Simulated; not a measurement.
Ca₃SnO: the relaxed cell by functional

The starting cell is an entry of the Crystallography Open Database (1980):

```xyz
5
Lattice="4.8340 0.0000 0.0000 0.0000 4.8340 0.0000 0.0000 0.0000 4.8340" Properties=species:S:1:pos:R:3 pbc="T T T"
Ca    0.0000    2.4170    2.4170
Ca    2.4170    0.0000    2.4170
Ca    2.4170    2.4170    0.0000
Sn    0.0000    0.0000    0.0000
O     2.4170    2.4170    2.4170
```

Atoms and cell were relaxed at zero pressure with plane-wave PAW DFT (one set of PAW datasets, made under PBE, for all functionals; 420 eV; 7×7×7 Γ-centred mesh, fermi-dirac occupations of width 0.100 eV; no spin polarisation, no spin-orbit coupling, no dispersion correction), keeping the symmetry (Pm-3m, No. 221).

Problem. How do the functionals compare with each other and with the entry?

Solution. The relaxed conventional cells:

| functional | a (Å) | volume (Å³/atom) | formation energy (eV/atom) |
| --- | --- | --- | --- |
| LDA | 4.705 | 20.83 | -1.859 |
| PBEsol | 4.774 | 21.76 | -1.697 |
| PBE | 4.844 | 22.73 | -1.622 |
| the entry | 4.834 | 22.59 | – |

LDA gives the smallest volume and PBE the largest, 9.1 % more, the usual order, since LDA overbinds and PBE's gradient terms loosen the lattice. Against the entry's volume: LDA -7.8 %, PBEsol -3.7 %, PBE +0.6 %; PBE comes nearest. The formation energies span 0.24 eV an atom, lowest under LDA.

Caveats: each relaxation keeps the start's symmetry, so a distorted cell may lie lower; computed cells are at 0 K with fixed nuclei, while the entry holds thermal expansion, often some tenths of a per cent in volume and more in soft crystals; formation energies are at zero smearing against the elements' usual phases under the same functional, gases as free molecules, uncorrected.

Timing: 4 timed runs behind this (inputs of 5 atoms) needed 11 to 21 s of wall time each, on 2 threads of Arm Neoverse V1. Launch command: `dft run input.yaml --threads 2 --pin off --max-ram 5632MiB --backend cpu --events-out ev --progress --plain --runs-dir out`. The hosts were shared, and the program was a development build.
